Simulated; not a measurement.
# YOF: energy along a strain

YOF, R-3m, a = 3.820 Å, c = 19.107 Å. The structure is a Materials Project entry; whether it is the stable form wasn't checked. The program: PBE, PAW, 420 eV, Γ-centred 6×6×8 mesh on 6 atoms, Gaussian smearing 0.05 eV; no spin polarisation. Cell vectors (Å): 3.298 -1.910 -0.254; 3.298 1.910 -0.254; -1.709 0.000 6.520. The cell is strained by x per cent times the pattern (0 0 0 0 1 0) in the order xx yy zz yz xz xy (engineering shears), with fractional coordinates held. y is the free energy over the start, V0 = 13.413 Å³/atom. Points with a strain past 8.5 % were computed too (5) and aren't used here.

| x (%) | y (meV/atom) |
| --- | --- |
| -7.50 | ? |
| -3.75 | 5.44 |
| 0.00 | 0.00 |
| 3.75 | 5.42 |
| 7.50 | 21.65 |

Fit y = c2 x² + c3 x³ to the other rows, get the stiffness along the pattern, and predict the missing energy.

Least squares on the rows shown. y = 0.38617 x² − 0.00017113 x³. The clamped-ion stiffness p·C·p = 2 × 3.862 eV × 160.2 / 13.413 Å³ = 92 GPa, which is C55 in these axes. At x = -7.50 the fit asked for gives 21.79 meV/atom. The run gave 21.96 meV/atom, so the fit is 0.17 meV/atom too low, 0.77 % of the span of the series, against an rms of 0.001 meV/atom on the fitted rows. The row lies outside the fitted range. With a term in x⁴ added, a fit to the same known rows (none to spare) predicts 21.81 meV/atom, no real gain.

Cost: 10 runs of about 0.87 core-minutes in all, on Intel Xeon 6975P-C (Granite Rapids) (shared hosts).